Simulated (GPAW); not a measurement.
# CdTe (F-43m) in GPAW: a series of runs

The runs below take CdTe through equation of state, with OLYP, LDA, BLYP+D3, TPSS.

All numbers are computed with GPAW 26.7.0; they aren't measurements. Logs are shortened: lines on timing, memory, paths and dates and some standing lists are left out, and cuts for length are marked. The log counts tension as positive stress, the text compression.

**The experiment to reproduce.**

From “Multiscale insight into the Cd1-xZnxTe vibrational-mechanical properties -- High-pressure experiments and ab initio calculations”, 2023, arxiv:2306.14539, for a powder of CdTe: bulk modulus 42 ± 2 GPa.

The runs below are set against these values where they give the same quantity.

## Step 1: The structure

Symmetry: F-43m, No. 216, cubic system. Conventional cell: a = 6.410 Å, b = 6.410 Å, c = 6.410 Å, α = 90.00°, β = 90.00°, γ = 90.00°. Around Te (site symmetry -43m) lie 4 Cd at 2.78 Å. Around Cd (site symmetry -43m) lie 4 Te at 2.78 Å.

## Step 2: Equation of state, OLYP

run.py reads:

```python
import spglib
from ase import Atoms
from ase.eos import EquationOfState
from ase.io import Trajectory, read
from ase.units import GPa
from gpaw import GPAW, PW, setup_paths

setup_paths.insert(0, '.')

atoms = read('CdTe.cif')
cell, positions, numbers = spglib.find_primitive(
    (atoms.cell[:], atoms.get_scaled_positions(), atoms.numbers), symprec=1e-4)
atoms = Atoms(numbers, cell=cell, scaled_positions=positions, pbc=True)

traj = Trajectory('eos.traj', 'w')
volumes, energies = [], []
for x in [0.94, 0.96, 0.98, 1.0, 1.02, 1.04, 1.06]:
    a = atoms.copy()
    a.set_cell(atoms.cell * x**(1 / 3), scale_atoms=True)
    calc = GPAW(mode=PW(600),
                xc='GGA_X_OPTX+GGA_C_LYP',
                kpts={'size': (6, 6, 6), 'gamma': True},
                occupations={'name': 'fermi-dirac', 'width': 0.05},
                nbands=18,
                convergence={'density': 1e-05, 'energy': 1e-05},
                eigensolver='davidson',
                maxiter=150,
                txt=f'eos-{x:.2f}.txt')
    a.calc = calc
    energies.append(a.get_potential_energy(force_consistent=True))
    volumes.append(a.get_volume())
    p = -a.get_stress()[:3].mean() / GPa
    calc.write(f'eos-{x:.2f}.gpw')
    traj.write(a)
    print(f'{x:.2f} {volumes[-1]:10.4f} A^3 {energies[-1]:14.6f} eV {p:9.3f} GPa', flush=True)

v0, e0, B = EquationOfState(volumes, energies, eos='birchmurnaghan').fit()
print(f'V0 = {v0:.4f} A^3, E0 = {e0:.6f} eV, B0 = {B / GPa:.2f} GPa')
```

CdTe.cif reads:

```cif
data_CdTe
_cell_length_a 6.41000000
_cell_length_b 6.41000000
_cell_length_c 6.41000000
_cell_angle_alpha 90.00000000
_cell_angle_beta 90.00000000
_cell_angle_gamma 90.00000000
_space_group_name_H-M_alt 'F-43m'
_space_group_name_Hall 'F -4 2 3'
_space_group_IT_number 216
loop_
_space_group_symop_operation_xyz
'x,y,z'
'y,-x,-z'
'-x,-y,z'
'-y,x,-z'
'x,-y,-z'
'y,x,z'
'-x,y,-z'
'-y,-x,z'
'z,x,y'
'-z,y,-x'
'z,-x,-y'
'-z,-y,x'
'-z,x,-y'
'z,y,x'
'-z,-x,y'
'z,-y,-x'
'y,z,x'
'-x,-z,y'
'-y,z,-x'
'x,-z,-y'
'-y,-z,x'
'x,z,y'
'y,-z,-x'
'-x,z,-y'
'x,y+1/2,z+1/2'
'y,-x+1/2,-z+1/2'
'-x,-y+1/2,z+1/2'
'-y,x+1/2,-z+1/2'
'x,-y+1/2,-z+1/2'
'y,x+1/2,z+1/2'
'-x,y+1/2,-z+1/2'
'-y,-x+1/2,z+1/2'
'z,x+1/2,y+1/2'
'-z,y+1/2,-x+1/2'
'z,-x+1/2,-y+1/2'
'-z,-y+1/2,x+1/2'
'-z,x+1/2,-y+1/2'
'z,y+1/2,x+1/2'
'-z,-x+1/2,y+1/2'
'z,-y+1/2,-x+1/2'
'y,z+1/2,x+1/2'
'-x,-z+1/2,y+1/2'
'-y,z+1/2,-x+1/2'
'x,-z+1/2,-y+1/2'
'-y,-z+1/2,x+1/2'
'x,z+1/2,y+1/2'
'y,-z+1/2,-x+1/2'
'-x,z+1/2,-y+1/2'
'x+1/2,y,z+1/2'
'y+1/2,-x,-z+1/2'
'-x+1/2,-y,z+1/2'
'-y+1/2,x,-z+1/2'
'x+1/2,-y,-z+1/2'
'y+1/2,x,z+1/2'
'-x+1/2,y,-z+1/2'
'-y+1/2,-x,z+1/2'
'z+1/2,x,y+1/2'
'-z+1/2,y,-x+1/2'
'z+1/2,-x,-y+1/2'
'-z+1/2,-y,x+1/2'
'-z+1/2,x,-y+1/2'
'z+1/2,y,x+1/2'
'-z+1/2,-x,y+1/2'
'z+1/2,-y,-x+1/2'
'y+1/2,z,x+1/2'
'-x+1/2,-z,y+1/2'
'-y+1/2,z,-x+1/2'
'x+1/2,-z,-y+1/2'
'-y+1/2,-z,x+1/2'
'x+1/2,z,y+1/2'
'y+1/2,-z,-x+1/2'
'-x+1/2,z,-y+1/2'
'x+1/2,y+1/2,z'
'y+1/2,-x+1/2,-z'
'-x+1/2,-y+1/2,z'
'-y+1/2,x+1/2,-z'
'x+1/2,-y+1/2,-z'
'y+1/2,x+1/2,z'
'-x+1/2,y+1/2,-z'
'-y+1/2,-x+1/2,z'
'z+1/2,x+1/2,y'
'-z+1/2,y+1/2,-x'
'z+1/2,-x+1/2,-y'
'-z+1/2,-y+1/2,x'
'-z+1/2,x+1/2,-y'
'z+1/2,y+1/2,x'
'-z+1/2,-x+1/2,y'
'z+1/2,-y+1/2,-x'
'y+1/2,z+1/2,x'
'-x+1/2,-z+1/2,y'
'-y+1/2,z+1/2,-x'
'x+1/2,-z+1/2,-y'
'-y+1/2,-z+1/2,x'
'x+1/2,z+1/2,y'
'y+1/2,-z+1/2,-x'
'-x+1/2,z+1/2,-y'
loop_
_atom_site_label
_atom_site_type_symbol
_atom_site_symmetry_multiplicity
_atom_site_Wyckoff_symbol
_atom_site_fract_x
_atom_site_fract_y
_atom_site_fract_z
_atom_site_occupancy
Te1 Te 4 c 0.2500000000 0.2500000000 0.2500000000 1
Cd1 Cd 4 a 0.0000000000 0.0000000000 0.0000000000 1
```

Potentials or basis: PAW data sets generated in the run's folder for this functional, pw.

Run with:

```console
> gpaw-setup -f GGA_X_OPTX+GGA_C_LYP Cd Te
> OMP_NUM_THREADS=1 python run.py
```

What it wrote:

```text
__  _  _
 | _ |_)|_||  |
 |__||  | ||/\| - 26.7.0

Input parameters:
  mode=PW(ecut=600.0),
  convergence={'density': 1e-05, 'energy': 1e-05},
  eigensolver=Davidson(niter=2),
  kpts=MonkhorstPack(size=(6, 6, 6), gamma=True),
  maxiter=150,
  nbands=18,
  occupations=Occupations(name='fermi-dirac', width=0.05),
  xc=XC(name='GGA_X_OPTX+GGA_C_LYP')

Diagonalizing LCAO Hamiltonian
Converting LCAO to pw mode

            Te

       Cd

Atoms  # Å, Bohr magnetons
|   | symbol |        x |        y |        z |    initial magnetic moments |
|---|--------|----------|----------|----------|-----------------------------|
| 0 |     Te | 1.580842 | 1.580842 | 1.580842 | ( 0.0000,  0.0000,  0.0000) |
| 1 |     Cd | 0.000000 | 0.000000 | 0.000000 | ( 0.0000,  0.0000,  0.0000) |

Unit cell  # Å
| periodic |        x |        y |        z |  lengths |    angles |
|----------|----------|----------|----------|----------|-----------|
|      yes | 0.000000 | 3.161684 | 3.161684 | 4.471296 | 60.000000 |
|      yes | 3.161684 | 0.000000 | 3.161684 | 4.471296 | 60.000000 |
|      yes | 3.161684 | 3.161684 | 0.000000 | 4.471296 | 60.000000 |

Number of symmetries: 24
Symmetry operations  # r_c * U_cc + t_c -> r_c
|    | kind |            matrix            |
|----|------|------------------------------|
|  0 |  E   |  1, 0, 0,  0, 1, 0,  0, 0, 1 |
|  1 |  σ   |  1, 0, 0,  0, 0, 1,  0, 1, 0 |
|  2 |  σ   |  1, 0,-1,  0, 1,-1,  0, 0,-1 |
|  3 |  C3  |  1, 0,-1,  0, 0,-1,  0, 1,-1 |
|  4 |  C3  |  1,-1, 0,  0,-1, 1,  0,-1, 0 |
|  5 |  σ   |  1,-1, 0,  0,-1, 0,  0,-1, 1 |
|  6 |  σ   |  0, 1, 0,  1, 0, 0,  0, 0, 1 |
|  7 |  C3  |  0, 1, 0,  0, 0, 1,  1, 0, 0 |
|  8 |  C2  |  0, 1,-1,  1, 0,-1,  0, 0,-1 |
|  9 |  S4  |  0, 1,-1,  0, 0,-1,  1, 0,-1 |
| 10 |  C3  |  0, 0, 1,  1, 0, 0,  0, 1, 0 |
| 11 |  σ   |  0, 0, 1,  0, 1, 0,  1, 0, 0 |
| 12 |  S4  |  0, 0,-1,  1, 0,-1,  0, 1,-1 |
| 13 |  C3  |  0, 0,-1,  0, 1,-1,  1, 0,-1 |
| 14 |  S4  |  0,-1, 1,  1,-1, 0,  0,-1, 0 |
| 15 |  C2  |  0,-1, 1,  0,-1, 0,  1,-1, 0 |
| 16 |  C3  |  0,-1, 0,  1,-1, 0,  0,-1, 1 |
| 17 |  S4  |  0,-1, 0,  0,-1, 1,  1,-1, 0 |
| 18 |  S4  | -1, 1, 0, -1, 0, 1, -1, 0, 0 |
| 19 |  C3  | -1, 1, 0, -1, 0, 0, -1, 0, 1 |
| 20 |  C3  | -1, 0, 1, -1, 1, 0, -1, 0, 0 |
| 21 |  S4  | -1, 0, 1, -1, 0, 0, -1, 1, 0 |
| 22 |  σ   | -1, 0, 0, -1, 1, 0, -1, 0, 1 |
| 23 |  C2  | -1, 0, 0, -1, 0, 1, -1, 1, 0 |

BZ-sampling:
  Number of BZ points: 216
  Number of IBZ points: 16

  Monkhorst-Pack size: [6, 6, 6]
  Monkhorst-Pack shift: [0.08333333333333333, 0.08333333333333333, 0.08333333333333333]

K-points  # in reciprocal-cell coordinates
|     |                                coordinates |     weight |
|-----|--------------------------------------------|------------|
|   0 | (  0.00000000,   0.00000000,   0.00000000) | 0.00462963 |
|   1 | (  0.16666667,   0.16666667,   0.00000000) | 0.02777778 |
|   2 | (  0.16666667,   0.16666667,   0.16666667) | 0.03703704 |
|   3 | (  0.33333333,   0.16666667,   0.16666667) | 0.05555556 |
|   4 | (  0.33333333,   0.33333333,  -0.33333333) | 0.05555556 |
|   5 | (  0.33333333,   0.33333333,   0.00000000) | 0.02777778 |
|   6 | (  0.33333333,   0.33333333,   0.16666667) | 0.11111111 |
|   7 | (  0.33333333,   0.33333333,   0.33333333) | 0.03703704 |
|   8 | (  0.50000000,   0.33333333,  -0.33333333) | 0.11111111 |
|   9 | (  0.50000000,   0.33333333,  -0.16666667) | 0.05555556 |
| ... |                                            |            |
|  15 | (  0.50000000,   0.50000000,   0.50000000) | 0.01851852 |

Plane wave coefficients: 2126
Cutoff: 600.0 eV

Spin-components: 1 (collinear spins)
Bands:           18
Projectors:      11
Spin-degeneracy: 2
Datatype:        complex128

Parallelization:
  kpt:    1
  domain: 1
  band:   1

Density:
  Valence electrons: 18.0
  Components: 1
  Grid points: [27 27 27]
  Charge: 0.0  # |e|

Potential:
  Grid points: [27 27 27]

species:
  Te:
    name:    Tellurium
    Z:       52.0
    valence: 6
    core:    46
    charge:  0.0  # [|e|]
    compensation charges:
      type: gauss
      rc: 0.36  # [Å]
      lmax: 2
    cutoffs:
      filter: 2.09  # [Å]
      core: 3.17  # [Å]
    projectors
    | kind |    occ | energy [eV] | rcut [Å] |
    |------|--------|-------------|----------|
    |   5s |  2.000 |     -14.941 |    1.180 |
    |   5p |  4.000 |      -5.780 |    1.196 |
    |    s |        |      12.270 |    1.180 |
    |    p |        |      21.432 |    1.196 |
    |    d |        |       0.000 |    1.238 |

    Using partial waves for Te as LCAO basis

  Cd:
    name:    Cadmium
    Z:       48.0
    valence: 12
    core:    36
    charge:  0.0  # [|e|]
    compensation charges:
      type: gauss
      rc: 0.38  # [Å]
      lmax: 2
    cutoffs:
      filter: 2.12  # [Å]
      core: 2.62  # [Å]
    projectors
    | kind |    occ | energy [eV] | rcut [Å] |
    |------|--------|-------------|----------|
    |   5s |  2.000 |      -5.307 |    1.191 |
    |   5p |  0.000 |      -1.079 |    1.228 |
    |   4d | 10.000 |     -11.814 |    1.164 |
    |    s |        |      21.904 |    1.191 |
    |    p |        |      26.132 |    1.228 |
    |    d |        |      15.397 |    1.164 |

    Using partial waves for Cd as LCAO basis

Reference energy: -337096.001093  # eV

eigensolver:
  Davidson
  Converge bands: occupied
  niter=2

density mixing:
  MSR1-Mixer
  Pratt-step length: 0.05
  Maximum mixing coefficient: 0.75
  Old densities: 10
  SVD Regularization: 0.005
  Good broyden scale: 1.0
  Trust region scale: 1.0
  Backstep threshold: 4.0
  History deletion threshold: 6.0
  Fourier metric: weight=20.0, sigma=0.015

occupation numbers:
  Fermi-Dirac:
    width: 0.0500  # eV

poisson solver:
  ecut: 4800.0  # eV

xc functional:
  name: GGA_X_OPTX+GGA_C_LYP with 2 nearest neighbor stencil

convergence criteria:
- Maximum integral of absolute [dens]ity change: 1e-05 electrons / valence electron
- Maximum [total energy] change in last 3 cyles: 1e-05 eV / valence electron
- Maximum integral of absolute [eigenst]ate change: 4e-08 eV^2 / valence electron
maximum number of iterations: 150

SCF iterations
|iter     | |      energy | eigst |  dens |
|---------|-|-------------|-------|-------|
|iter:   1| |   -3.770647 | -0.32 |       |
|iter:   2| |   -3.729896 | -2.13 | -1.21 |
|iter:   3| |   -3.583407 | -1.73 | -1.25 |
|iter:   4| |   -3.584724 | -2.97 | -1.73 |
|iter:   5| |   -3.586648 | -3.51 | -2.13 |
|iter:   6| |   -3.587004 | -4.26 | -2.77 |
|iter:   7| |   -3.587055 | -4.95 | -3.38 |
|iter:   8| |   -3.587061c| -5.73 | -3.92 |
|iter:   9| |   -3.587062c| -6.61 | -4.57 |
|iter:  10| |   -3.587062c| -7.28 | -5.01c|
|iter:  11| |   -3.587062c| -8.10c| -5.61c|

Converged in 11 steps
Energy contributions relative to reference atoms: (reference = -337096.001093)

Energy contributions:
  Kinetic:          29.427383
  Coulomb:         -25.994042
  Zero:              0.246733
  External:          0.000000
  Xc:               -7.267135
  Entropy:          -0.000000
  Spinorbit:         0.000000
  ----------------------------
  Free energy:      -3.587062
  Extrapolated:     -3.587062

dipole moment: (-25.225813, -25.225813, -25.225813)  # |e|*Ang

Fermi level: 5.444
Eigenvalues  # (at kpt = [0.000, 0.000, 0.000])
| band index |      eig [eV] | occ [0-2] |
|------------|---------------|-----------|
|          0 |        -6.780 |     2.000 |
|          1 |        -3.963 |     2.000 |
|          2 |        -3.963 |     2.000 |
|          3 |        -3.963 |     2.000 |
|          4 |        -3.663 |     2.000 |
|          5 |        -3.663 |     2.000 |
|          6 |         4.724 |     2.000 |
|          7 |         4.724 |     2.000 |
|          8 |         4.724 |     2.000 |
|          9 |         6.108 |     0.000 |
|         10 |         9.459 |     0.000 |
|         11 |         9.459 |     0.000 |
|         12 |         9.459 |     0.000 |
|         13 |        13.060 |     0.000 |
|         14 |        14.413 |     0.000 |
|         15 |        14.413 |     0.000 |
|         16 |        15.385 |     0.000 |
|         17 |        15.385 |     0.000 |

Gap: 1.384 eV
Transition (v -> c):
  (s=0, k=0, n=8, [0.00, 0.00, 0.00]) -> (s=0, k=0, n=9, [0.00, 0.00, 0.00])
No difference between direct/indirect transitions

Stress tensor  # eV/Ang^3
|         x |         y |         z |
|-----------|-----------|-----------|
| -0.049376 | -0.000000 | -0.000000 |
| -0.000000 | -0.049376 |  0.000000 |
| -0.000000 |  0.000000 | -0.049376 |

# Writing to eos-0.96.gpw (mode='')
```

Wall time 1.7 min (1 thread of Arm Neoverse V1, shared host); peak memory 0.25 GiB.

What came out:

| Quantity | Value |
| --- | --- |
| Equilibrium volume | 37.89 Å³/atom (rough: see the caveat) |
| Bulk modulus | 28 GPa (rough) |

Energy against volume, from the lowest point:
```tsv
volume (Å³/atom)	energy (meV/atom)
30.947	141.41
31.605	106.04
32.263	76.05
32.922	50.92
33.580	30.14
34.239	13.30
34.897	0.00
```

Caveat: the minimum lies near or beyond the end of the volumes run.

## Step 3: Equation of state, LDA

Changes to run.py since step 2:

```diff
@@ -1,3 +1 @@
-import spglib
-from ase import Atoms
 from ase.eos import EquationOfState
@@ -5,10 +3,5 @@
 from ase.units import GPa
-from gpaw import GPAW, PW, setup_paths
-
-setup_paths.insert(0, '.')
+from gpaw import GPAW, PW
 
 atoms = read('CdTe.cif')
-cell, positions, numbers = spglib.find_primitive(
-    (atoms.cell[:], atoms.get_scaled_positions(), atoms.numbers), symprec=1e-4)
-atoms = Atoms(numbers, cell=cell, scaled_positions=positions, pbc=True)
 
@@ -20,3 +13,3 @@
     calc = GPAW(mode=PW(600),
-                xc='GGA_X_OPTX+GGA_C_LYP',
+                xc='LDA',
                 kpts={'size': (6, 6, 6), 'gamma': True},
@@ -25,3 +18,2 @@
                 convergence={'density': 1e-05, 'energy': 1e-05},
-                eigensolver='davidson',
                 maxiter=150,
```

CdTe.cif reads:

```cif
data_CdTe
_cell_length_a 4.53255447
_cell_length_b 4.53255447
_cell_length_c 4.53255447
_cell_angle_alpha 60.00000000
_cell_angle_beta 60.00000000
_cell_angle_gamma 60.00000000
_space_group_name_H-M_alt 'P1'
_space_group_name_Hall 'P 1'
_space_group_IT_number 1
loop_
_space_group_symop_operation_xyz
'x,y,z'
loop_
_atom_site_label
_atom_site_type_symbol
_atom_site_symmetry_multiplicity
_atom_site_Wyckoff_symbol
_atom_site_fract_x
_atom_site_fract_y
_atom_site_fract_z
_atom_site_occupancy
Te1 Te 1 a 0.7500000000 0.7500000000 0.7500000000 1
Cd1 Cd 1 a 0.0000000000 0.0000000000 0.0000000000 1
```

Potentials or basis: the program's PAW data sets (release 1.2.1) made for this functional, pw.

Run with:

```console
> OMP_NUM_THREADS=1 python run.py
```

Wall time 87 s (1 thread of Arm Neoverse V1, shared host); peak memory 0.25 GiB.

Results (log left out):

* Equilibrium volume: 32.62 Å³/atom
* Bulk modulus: 47 GPa
* Pressure derivative of the bulk modulus: 4.8

Energy against volume, from the lowest point:
| volume (Å³/atom) | energy (meV/atom) |
| --- | --- |
| 30.947 | 13.46 |
| 31.605 | 4.49 |
| 32.263 | 0.17 |
| 32.922 | 0.00 |
| 33.580 | 3.51 |
| 34.239 | 10.31 |
| 34.897 | 20.01 |

The run has no spin-orbit coupling, so splittings on Te are missing. LDA usually gives volumes a few per cent too small.

(Continued in part 2 of 2.)
